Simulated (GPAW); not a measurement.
# Cu2O (Cuprite) (Pn-3m) in GPAW: further runs

Aim: see how the results for Cu2O (Cuprite) move with the level of theory and the settings. Levels: TPSS+D3, BEEF-vdW, C09-vdW, RPBE. Tasks: equation of state, band structure.

Everything below comes from runs of GPAW 26.7.0. Logs are shortened: lines on timing, memory, paths and dates and some standing lists are left out, and cuts for length are marked. The log counts tension as positive stress, the text compression.

**What was measured.**

“Importance of surface oxygen vacancies for ultrafast hot carrier relaxation and transport in Cu2O”, 2021, arxiv:2103.03167 quotes, for a bulk crystal of Cu2O: band gap 2.17 eV (direct).

“Phonons, Nature of Bonding and Their Relation to Anomalous Thermal Expansion Behavior of M2O (M=Au, Ag, Cu)”, 2013, arxiv:1311.4701 quotes, for a bulk crystal of Cu2O: bulk modulus 112 GPa.

The results are compared with them further down.

**1. The crystal as given**

It takes space group Pn-3m (No. 224, cubic). Conventional cell: a = 4.260 Å, b = 4.260 Å, c = 4.260 Å, α = 90.00°, β = 90.00°, γ = 90.00°. Cu (site symmetry -3m) has 2 O at 1.84 Å as nearest neighbours. O (site symmetry -43m) has 4 Cu at 1.84 Å as nearest neighbours.

**2. Equation of state, TPSS+D3**

The input, run.py:

```python
from ase.calculators.mixing import SumCalculator
from ase.eos import EquationOfState
from ase.io import Trajectory, read
from ase.units import GPa
from dftd3.ase import DFTD3
from gpaw import GPAW, PW

atoms = read('POSCAR')

traj = Trajectory('eos.traj', 'w')
volumes, energies = [], []
for x in [0.94, 0.96, 0.98, 1.0, 1.02, 1.04, 1.06]:
    a = atoms.copy()
    a.set_cell(atoms.cell * x**(1 / 3), scale_atoms=True)
    calc = GPAW(mode=PW(800),
                xc='MGGA_X_TPSS+MGGA_C_TPSS',
                kpts={'size': (5, 5, 5), 'gamma': True},
                occupations={'name': 'fermi-dirac', 'width': 0.05},
                nbands=51,
                convergence={'density': 1e-05, 'energy': 1e-05},
                eigensolver='davidson',
                maxiter=150,
                txt=f'eos-{x:.2f}.txt')
    a.calc = SumCalculator([calc, DFTD3(method='tpss', damping='d3zero')])
    energies.append(a.get_potential_energy())
    volumes.append(a.get_volume())
    p = -a.get_stress()[:3].mean() / GPa
    calc.write(f'eos-{x:.2f}.gpw')
    traj.write(a)
    print(f'{x:.2f} {volumes[-1]:10.4f} A^3 {energies[-1]:14.6f} eV {p:9.3f} GPa', flush=True)

v0, e0, B = EquationOfState(volumes, energies, eos='birchmurnaghan').fit()
print(f'V0 = {v0:.4f} A^3, E0 = {e0:.6f} eV, B0 = {B / GPa:.2f} GPa')
```

The input, POSCAR:

```
Cu2O
1.0
    4.2600000000      0.0000000000      0.0000000000
    0.0000000000      4.2600000000      0.0000000000
    0.0000000000      0.0000000000      4.2600000000
Cu O
4 2
Direct
    0.7500000000      0.2500000000      0.7500000000
    0.7500000000      0.7500000000      0.2500000000
    0.2500000000      0.7500000000      0.7500000000
    0.2500000000      0.2500000000      0.2500000000
    0.5000000000      0.5000000000      0.5000000000
    0.0000000000      0.0000000000      0.0000000000
```

Potentials or basis: GPAW PAW data sets (gpaw-data 1.2.1), pw.

Command:

```bash
OMP_NUM_THREADS=1 python run.py
```

The log of the run:

```text
__  _  _
 | _ |_)|_||  |
 |__||  | ||/\| - 26.7.0

Input parameters:
  mode=PW(ecut=800.0),
  convergence={'density': 1e-05, 'energy': 1e-05},
  eigensolver=Davidson(niter=2),
  kpts=MonkhorstPack(size=(5, 5, 5), gamma=True),
  maxiter=150,
  nbands=51,
  occupations=Occupations(name='fermi-dirac', width=0.05),
  xc=XC(name='MGGA_X_TPSS+MGGA_C_TPSS')

Diagonalizing LCAO Hamiltonian
Converting LCAO to pw mode
    .---------.
   /|         |
  / | Cu      |
 *  |         |
 |  |  O CuCu |
 |  .---------.
 | /Cu       /
 |/         /
 O---------*

Atoms  # Å, Bohr magnetons
|   | symbol |        x |        y |        z |    initial magnetic moments |
|---|--------|----------|----------|----------|-----------------------------|
| 0 |     Cu | 3.129778 | 1.043259 | 3.129778 | ( 0.0000,  0.0000,  0.0000) |
| 1 |     Cu | 3.129778 | 3.129778 | 1.043259 | ( 0.0000,  0.0000,  0.0000) |
| 2 |     Cu | 1.043259 | 3.129778 | 3.129778 | ( 0.0000,  0.0000,  0.0000) |
| 3 |     Cu | 1.043259 | 1.043259 | 1.043259 | ( 0.0000,  0.0000,  0.0000) |
| 4 |      O | 2.086518 | 2.086518 | 2.086518 | ( 0.0000,  0.0000,  0.0000) |
| 5 |      O | 0.000000 | 0.000000 | 0.000000 | ( 0.0000,  0.0000,  0.0000) |

Unit cell  # Å
| periodic |        x |        y |        z |  lengths |    angles |
|----------|----------|----------|----------|----------|-----------|
|      yes | 4.173037 | 0.000000 | 0.000000 | 4.173037 | 90.000000 |
|      yes | 0.000000 | 4.173037 | 0.000000 | 4.173037 | 90.000000 |
|      yes | 0.000000 | 0.000000 | 4.173037 | 4.173037 | 90.000000 |

Number of symmetries: 24
Symmetry operations  # r_c * U_cc + t_c -> r_c
|    | kind |            matrix            |
|----|------|------------------------------|
|  0 |  E   |  1, 0, 0,  0, 1, 0,  0, 0, 1 |
|  1 |  σ   |  1, 0, 0,  0, 0, 1,  0, 1, 0 |
|  2 |  σ   |  1, 0, 0,  0, 0,-1,  0,-1, 0 |
|  3 |  C2  |  1, 0, 0,  0,-1, 0,  0, 0,-1 |
|  4 |  σ   |  0, 1, 0,  1, 0, 0,  0, 0, 1 |
|  5 |  C3  |  0, 1, 0,  0, 0, 1,  1, 0, 0 |
|  6 |  C3  |  0, 1, 0,  0, 0,-1, -1, 0, 0 |
|  7 |  S4  |  0, 1, 0, -1, 0, 0,  0, 0,-1 |
|  8 |  C3  |  0, 0, 1,  1, 0, 0,  0, 1, 0 |
|  9 |  σ   |  0, 0, 1,  0, 1, 0,  1, 0, 0 |
| 10 |  S4  |  0, 0, 1,  0,-1, 0, -1, 0, 0 |
| 11 |  C3  |  0, 0, 1, -1, 0, 0,  0,-1, 0 |
| 12 |  C3  |  0, 0,-1,  1, 0, 0,  0,-1, 0 |
| 13 |  σ   |  0, 0,-1,  0, 1, 0, -1, 0, 0 |
| 14 |  S4  |  0, 0,-1,  0,-1, 0,  1, 0, 0 |
| 15 |  C3  |  0, 0,-1, -1, 0, 0,  0, 1, 0 |
| 16 |  S4  |  0,-1, 0,  1, 0, 0,  0, 0,-1 |
| 17 |  C3  |  0,-1, 0,  0, 0, 1, -1, 0, 0 |
| 18 |  C3  |  0,-1, 0,  0, 0,-1,  1, 0, 0 |
| 19 |  σ   |  0,-1, 0, -1, 0, 0,  0, 0, 1 |
| 20 |  C2  | -1, 0, 0,  0, 1, 0,  0, 0,-1 |
| 21 |  S4  | -1, 0, 0,  0, 0, 1,  0,-1, 0 |
| 22 |  S4  | -1, 0, 0,  0, 0,-1,  0, 1, 0 |
| 23 |  C2  | -1, 0, 0,  0,-1, 0,  0, 0, 1 |

BZ-sampling:
  Number of BZ points: 125
  Number of IBZ points: 10

  Monkhorst-Pack size: [5, 5, 5]
  Monkhorst-Pack shift: [0, 0, 0]

K-points  # in reciprocal-cell coordinates
|   |                                coordinates |     weight |
|---|--------------------------------------------|------------|
| 0 | (  0.00000000,   0.00000000,   0.00000000) | 0.00800000 |
| 1 | (  0.20000000,   0.00000000,   0.00000000) | 0.04800000 |
| 2 | (  0.20000000,   0.20000000,   0.00000000) | 0.09600000 |
| 3 | (  0.20000000,   0.20000000,   0.20000000) | 0.06400000 |
| 4 | (  0.40000000,   0.00000000,   0.00000000) | 0.04800000 |
| 5 | (  0.40000000,   0.20000000,   0.00000000) | 0.19200000 |
| 6 | (  0.40000000,   0.20000000,   0.20000000) | 0.19200000 |
| 7 | (  0.40000000,   0.40000000,   0.00000000) | 0.09600000 |
| 8 | (  0.40000000,   0.40000000,   0.20000000) | 0.19200000 |
| 9 | (  0.40000000,   0.40000000,   0.40000000) | 0.06400000 |

Plane wave coefficients: 3759
Cutoff: 800.0 eV

Spin-components: 1 (collinear spins)
Bands:           51
Projectors:      34
Spin-degeneracy: 2
Datatype:        complex128

Parallelization:
  kpt:    1
  domain: 1
  band:   1

Density:
  Valence electrons: 56.0
  Components: 1
  Grid points: [28 28 28]
  Charge: 0.0  # |e|

Potential:
  Grid points: [28 28 28]

species:
  Cu:
    name:    Copper
    Z:       29.0
    valence: 11
    core:    18
    charge:  0.0  # [|e|]
    compensation charges:
      type: gauss
      rc: 0.33  # [Å]
      lmax: 2
    cutoffs:
      filter: 2.06  # [Å]
      core: 2.43  # [Å]
    projectors
    | kind |    occ | energy [eV] | rcut [Å] |
    |------|--------|-------------|----------|
    |   4s |  1.000 |      -4.609 |    1.164 |
    |   4p |  0.000 |      -0.698 |    1.164 |
    |   3d | 10.000 |      -5.039 |    1.058 |
    |    s |        |      22.603 |    1.164 |
    |    p |        |      26.513 |    1.164 |
    |    d |        |      22.172 |    1.058 |

    Using partial waves for Cu as LCAO basis

  O:
    name:    Oxygen
    Z:       8.0
    valence: 6
    core:    2
    charge:  0.0  # [|e|]
    compensation charges:
      type: gauss
      rc: 0.21  # [Å]
      lmax: 2
    cutoffs:
      filter: 1.17  # [Å]
      core: 0.83  # [Å]
    projectors
    | kind |    occ | energy [eV] | rcut [Å] |
    |------|--------|-------------|----------|
    |   2s |  2.000 |     -23.961 |    0.688 |
    |   2p |  4.000 |      -9.029 |    0.598 |
    |    s |        |       3.251 |    0.688 |
    |    p |        |      18.182 |    0.598 |
    |    d |        |       0.000 |    0.619 |

    Using partial waves for O as LCAO basis

Reference energy: -184167.511967  # eV

eigensolver:
  Davidson
  Converge bands: occupied
  niter=2

density mixing:
  MSR1-Mixer
  Pratt-step length: 0.05
  Maximum mixing coefficient: 0.75
  Old densities: 10
  SVD Regularization: 0.005
  Good broyden scale: 1.0
  Trust region scale: 1.0
  Backstep threshold: 4.0
  History deletion threshold: 6.0
  Fourier metric: weight=20.0, sigma=0.015

occupation numbers:
  Fermi-Dirac:
    width: 0.0500  # eV

poisson solver:
  ecut: 6400.0  # eV

xc functional:
  name: MGGA_X_TPSS+MGGA_C_TPSS with 2 nearest neighbor stencil

convergence criteria:
- Maximum integral of absolute [dens]ity change: 1e-05 electrons / valence electron
- Maximum [total energy] change in last 3 cyles: 1e-05 eV / valence electron
- Maximum integral of absolute [eigenst]ate change: 4e-08 eV^2 / valence electron
maximum number of iterations: 150

SCF iterations
|iter     | |      energy | eigst |  dens |
|---------|-|-------------|-------|-------|
|iter:   1| |  373.229439 | +3.49 |       |
|iter:   2| |   25.884928 | +1.44 | -0.66 |
|iter:   3| |  -74.079087 | +1.27 | -0.75 |
|iter:   4| |  -71.721846 | -0.57 | -0.81 |
|iter:   5| |  -62.035770 | -1.09 | -0.87 |
|iter:   6| |  -61.276921 | -1.64 | -1.21 |
|iter:   7| |  -61.402468 | -2.37 | -1.36 |
|iter:   8| |  -61.415391 | -2.21 | -1.42 |
|iter:   9| |  -60.915944 | -2.14 | -1.62 |
|iter:  10| |  -61.393857 | -1.99 | -2.02 |
|iter:  11| |  -61.553719 | -3.04 | -1.67 |
|iter:  12| |  -61.201153 | -2.82 | -1.59 |
|iter:  13| |  -60.931311 | -2.52 | -1.76 |
|iter:  14| |  -60.935015 | -3.20 | -2.32 |
|iter:  15| |  -60.935117 | -4.74 | -2.77 |
|iter:  16| |  -60.935047c| -5.05 | -3.09 |
|iter:  17| |  -60.935058c| -5.85 | -3.72 |
|iter:  18| |  -60.935059c| -6.56 | -4.02 |
|iter:  19| |  -60.935059c| -7.27 | -4.90 |
|iter:  20| |  -60.935059c| -8.03c| -5.31c|

Converged in 20 steps
Energy contributions relative to reference atoms: (reference = -184167.511967)

Energy contributions:
  Kinetic:          -2.898702
  Coulomb:          -5.756411
  Zero:              1.127709
  External:          0.000000
  Xc:              -53.407642
  Entropy:          -0.000026
  Spinorbit:         0.000000
  ----------------------------
  Free energy:     -60.935072
  Extrapolated:    -60.935059

dipole moment: (-11.694364, -11.694364, -11.694364)  # |e|*Ang

Fermi level: 6.420
Eigenvalues  # (at kpt = [0.000, 0.000, 0.000])
| band index |      eig [eV] | occ [0-2] |
|------------|---------------|-----------|
|          0 |       -15.189 |     2.000 |
|        ... |               |           |
|         20 |         4.018 |     2.000 |
|         21 |         4.018 |     2.000 |
|         22 |         4.296 |     2.000 |
|         23 |         4.296 |     2.000 |
|         24 |         4.296 |     2.000 |
|         25 |         6.028 |     1.999 |
[... 8 lines left out ...]
|         34 |        15.567 |     0.000 |
|         35 |        15.567 |     0.000 |
|        ... |               |           |
|         50 |        30.186 |     0.000 |

Gap: 0.706 eV
Transition (v -> c):
  (s=0, k=0, n=27, [0.00, 0.00, 0.00]) -> (s=0, k=0, n=28, [0.00, 0.00, 0.00])
No difference between direct/indirect transitions

Stress tensor  # eV/Ang^3
|         x |         y |         z |
|-----------|-----------|-----------|
| -0.080511 |  0.000000 | -0.000000 |
|  0.000000 | -0.080511 |  0.000000 |
| -0.000000 |  0.000000 | -0.080511 |

# Writing to eos-0.94.gpw (mode='')
```

stdout:

```text
0.94    72.6702 A^3     -63.022434 eV     8.080 GPa
0.96    74.2164 A^3     -63.090633 eV     4.818 GPa
0.98    75.7626 A^3     -63.128976 eV     1.927 GPa
1.00    77.3088 A^3     -63.141138 eV    -0.642 GPa
1.02    78.8550 A^3     -63.129593 eV    -2.923 GPa
1.04    80.4011 A^3     -63.096176 eV    -4.954 GPa
1.06    81.9473 A^3     -63.045216 eV    -6.746 GPa
V0 = 77.2857 A^3, E0 = -63.141031 eV, B0 = 122.45 GPa
```

eos-0.98.txt:

```text
SCF iterations
|iter     | |      energy | eigst |  dens |
|---------|-|-------------|-------|-------|
|iter:   1| |  363.177492 | +3.57 |       |
|iter:   2| |   22.572604 | +1.42 | -0.67 |
|iter:   3| |  -74.089178 | +1.20 | -0.76 |
|iter:   4| |  -71.551613 | -0.63 | -0.82 |
|iter:   5| |  -62.293654 | -1.13 | -0.88 |
|iter:   6| |  -61.468495 | -1.66 | -1.20 |
[... 55 lines left out ...]
|         50 |        29.164 |     0.000 |

Gap: 0.605 eV
Transition (v -> c):
  (s=0, k=0, n=27, [0.00, 0.00, 0.00]) -> (s=0, k=0, n=28, [0.00, 0.00, 0.00])
No difference between direct/indirect transitions

Stress tensor  # eV/Ang^3
|         x |         y |         z |
|-----------|-----------|-----------|
| -0.038000 |  0.000000 |  0.000000 |
|  0.000000 | -0.038000 |  0.000000 |
|  0.000000 |  0.000000 | -0.038000 |

# Writing to eos-0.98.gpw (mode='')
```

Run time: 17 min. Hardware: 1 thread of Arm Neoverse V2, shared host; peak memory 0.82 GiB.

Results:

- Equilibrium volume: 12.88 Å³/atom (rough: see the caveat)
- Bulk modulus: 122 GPa (rough)

Energy against volume, from the lowest point:
```
volume (Å³/atom)  energy (meV/atom)
          12.112              19.79
          12.369               8.42
          12.627               2.03
          12.885               0.00
          13.142               1.92
          13.400               7.49
          13.658              15.97
```

Caveat: with these Cu and Au data sets, volumes or pressures lay over 1.5 % or 2 GPa off other programs in two to four cells of ten; the PAW data sets were made with another functional, which shifts forces and pressure a little; the run has no spin polarisation.

**3. Band structure, BEEF-vdW**

The input, run.py:

```python
from ase.dft.bandgap import bandgap
from ase.io import read, write
from gpaw import GPAW, PW

atoms = read('Cu2O.cif')

calc = GPAW(mode=PW(800),
            xc={'name': 'BEEF-vdW', 'backend': 'libvdwxc'},
            kpts={'size': (5, 5, 5), 'gamma': True},
            occupations={'name': 'fermi-dirac', 'width': 0.05},
            nbands=51,
            convergence={'density': 1e-05, 'energy': 1e-05},
            maxiter=150,
            txt='gpaw.txt')
atoms.calc = calc
energy = atoms.get_potential_energy()
forces = atoms.get_forces()
calc.write('gs.gpw')
write('result.traj', atoms)
print(f'Energy: {energy:.6f} eV')
print('Forces (eV/A):')
print(forces.round(4))
print('Fermi level:', round(calc.get_fermi_level(), 4), 'eV')
print(f'Gap: {bandgap(calc)[0]:.4f} eV, direct: {bandgap(calc, direct=True)[0]:.4f} eV')

path = atoms.cell.bandpath('GXMGRX,MR', npoints=80, eps=1e-4)
bs_calc = calc.fixed_density(kpts=path, symmetry='off', nbands=72,
                             convergence={'bands': 'CBM+6.0', 'eigenstates': 1e-6}, txt='bands.txt')
bs = bs_calc.band_structure()
bs.write('bs.json')
print(f'Gap on the path: {bandgap(bs_calc)[0]:.4f} eV')
```

The input, Cu2O.cif:

```cif
data_Cu2O
_cell_length_a 4.26000000
_cell_length_b 4.26000000
_cell_length_c 4.26000000
_cell_angle_alpha 90.00000000
_cell_angle_beta 90.00000000
_cell_angle_gamma 90.00000000
_space_group_name_H-M_alt 'Pn-3m'
_space_group_name_Hall 'P 4n 2 3 -1n'
_space_group_IT_number 224
loop_
_space_group_symop_operation_xyz
'x,y,z'
'-y+1/2,x+1/2,z+1/2'
'-x,-y,z'
'y+1/2,-x+1/2,z+1/2'
'x,-y,-z'
'-y+1/2,-x+1/2,-z+1/2'
'-x,y,-z'
'y+1/2,x+1/2,-z+1/2'
'z,x,y'
'z+1/2,-y+1/2,x+1/2'
'z,-x,-y'
'z+1/2,y+1/2,-x+1/2'
'-z,x,-y'
'-z+1/2,-y+1/2,-x+1/2'
'-z,-x,y'
'-z+1/2,y+1/2,x+1/2'
'y,z,x'
'x+1/2,z+1/2,-y+1/2'
'-y,z,-x'
'-x+1/2,z+1/2,y+1/2'
'-y,-z,x'
'-x+1/2,-z+1/2,-y+1/2'
'y,-z,-x'
'x+1/2,-z+1/2,y+1/2'
'-x+1/2,-y+1/2,-z+1/2'
'y,-x,-z'
'x+1/2,y+1/2,-z+1/2'
'-y,x,-z'
'-x+1/2,y+1/2,z+1/2'
'y,x,z'
'x+1/2,-y+1/2,z+1/2'
'-y,-x,z'
'-z+1/2,-x+1/2,-y+1/2'
'-z,y,-x'
'-z+1/2,x+1/2,y+1/2'
'-z,-y,x'
'z+1/2,-x+1/2,y+1/2'
'z,y,x'
'z+1/2,x+1/2,-y+1/2'
'z,-y,-x'
'-y+1/2,-z+1/2,-x+1/2'
'-x,-z,y'
'y+1/2,-z+1/2,x+1/2'
'x,-z,-y'
'y+1/2,z+1/2,-x+1/2'
'x,z,y'
'-y+1/2,z+1/2,x+1/2'
'-x,z,-y'
loop_
_atom_site_label
_atom_site_type_symbol
_atom_site_symmetry_multiplicity
_atom_site_Wyckoff_symbol
_atom_site_fract_x
_atom_site_fract_y
_atom_site_fract_z
_atom_site_occupancy
Cu1 Cu 4 b 0.7500000000 0.2500000000 0.7500000000 1
O1 O 2 a 0.5000000000 0.5000000000 0.5000000000 1
```

Potentials or basis: GPAW PAW data sets (gpaw-data 1.2.1), pw.

Command:

```bash
OMP_NUM_THREADS=1 python run.py
```

gpaw.txt:

```text
__  _  _
 | _ |_)|_||  |
 |__||  | ||/\| - 26.7.0

Input parameters:
  mode=PW(ecut=800.0),
  convergence={'density': 1e-05, 'energy': 1e-05},
  kpts=MonkhorstPack(size=(5, 5, 5), gamma=True),
  maxiter=150,
  nbands=51,
  occupations=Occupations(name='fermi-dirac', width=0.05),
  xc=XC(name='BEEF-vdW', backend='libvdwxc')

Diagonalizing LCAO Hamiltonian
Converting LCAO to pw mode
    .---------.
   /|         |
  / | Cu      |
 *  |         |
 |  |  O CuCu |
 |  .---------.
 | /Cu       /
 |/         /
 O---------*

Atoms  # Å, Bohr magnetons
|   | symbol |        x |        y |        z |    initial magnetic moments |
|---|--------|----------|----------|----------|-----------------------------|
| 0 |     Cu | 3.195000 | 1.065000 | 3.195000 | ( 0.0000,  0.0000,  0.0000) |
| 1 |     Cu | 1.065000 | 1.065000 | 1.065000 | ( 0.0000,  0.0000,  0.0000) |
| 2 |     Cu | 1.065000 | 3.195000 | 3.195000 | ( 0.0000,  0.0000,  0.0000) |
[... 191 lines left out ...]
Energy contributions relative to reference atoms: (reference = -184167.511967)

Energy contributions:
  Kinetic:          81.837313
  Coulomb:         -81.487363
  Zero:              0.514585
  External:          0.000000
  Xc:             -340.048848
  Entropy:          -0.000051
  Spinorbit:         0.000000
  ----------------------------
  Free energy:    -339.184364
  Extrapolated:   -339.184338

dipole moment: (-11.929539, -11.929539, -11.929539)  # |e|*Ang

Fermi level: 5.436
Eigenvalues  # (at kpt = [0.000, 0.000, 0.000])
| band index |      eig [eV] | occ [0-2] |
|------------|---------------|-----------|
|          0 |       -14.932 |     2.000 |
|        ... |               |           |
|         20 |         3.288 |     2.000 |
|         21 |         3.288 |     2.000 |
|         22 |         3.452 |     2.000 |
|         23 |         3.452 |     2.000 |
|         24 |         3.452 |     2.000 |
|         25 |         5.079 |     1.998 |
[... 8 lines left out ...]
|         34 |        14.600 |     0.000 |
|         35 |        14.600 |     0.000 |
|        ... |               |           |
|         50 |        28.695 |     0.000 |

Gap: 0.632 eV
Transition (v -> c):
  (s=0, k=0, n=27, [0.00, 0.00, 0.00]) -> (s=0, k=0, n=28, [0.00, 0.00, 0.00])
No difference between direct/indirect transitions

Forces  # eV/Ang
|        x |        y |        z |
|----------|----------|----------|
| -0.00000 |  0.00000 | -0.00000 |  # Cu   0
|  0.00000 |  0.00000 |  0.00000 |  # Cu   1
|  0.00000 | -0.00000 | -0.00000 |  # Cu   2
| -0.00000 | -0.00000 |  0.00000 |  # Cu   3
| -0.00000 | -0.00000 | -0.00000 |  # O    4
|  0.00000 |  0.00000 |  0.00000 |  # O    5

# Writing to gs.gpw (mode='')
```

It took 3.9 min on 1 thread of Arm Neoverse V2, shared host; peak memory 0.75 GiB.

What came out:

```
Free energy             : -339.1844 eV
Band gap on the k mesh  : 0.63 eV, direct
Band gap along the path : 0.63 eV, direct
```

Levels at the corners of the path, in eV from the valence-band top:
| point | band 24 | band 25 | band 26 | band 27 | band 28 | band 29 | band 30 | band 31 | band 32 | band 33 |
| --- | --- | --- | --- | --- | --- | --- | --- | --- | --- | --- |
| Γ | -1.63 | -1.63 | 0.00 | 0.00 | 0.00 | 0.63 | 1.50 | 1.50 | 8.12 | 8.12 |
| X | -1.73 | -1.20 | -1.20 | -0.38 | -0.38 | 2.38 | 2.38 | 4.45 | 4.45 | 7.61 |
| M | -1.49 | -1.22 | -1.22 | -0.64 | -0.64 | 2.11 | 2.11 | 3.98 | 3.98 | 7.05 |
| Γ | -1.63 | -1.63 | 0.00 | 0.00 | 0.00 | 0.63 | 1.50 | 1.50 | 8.12 | 8.12 |
| R | -1.68 | -0.98 | -0.58 | -0.58 | -0.58 | 2.68 | 2.68 | 2.68 | 5.03 | 5.03 |
| X | -1.73 | -1.20 | -1.20 | -0.38 | -0.38 | 2.38 | 2.38 | 4.45 | 4.45 | 7.61 |
| M | -1.49 | -1.22 | -1.22 | -0.64 | -0.64 | 2.11 | 2.11 | 3.98 | 3.98 | 7.05 |
| R | -1.68 | -0.98 | -0.58 | -0.58 | -0.58 | 2.68 | 2.68 | 2.68 | 5.03 | 5.03 |

Caveat: the PAW data sets were made with another functional, which shifts forces and pressure a little.

(Continued in part 2 of 2.)
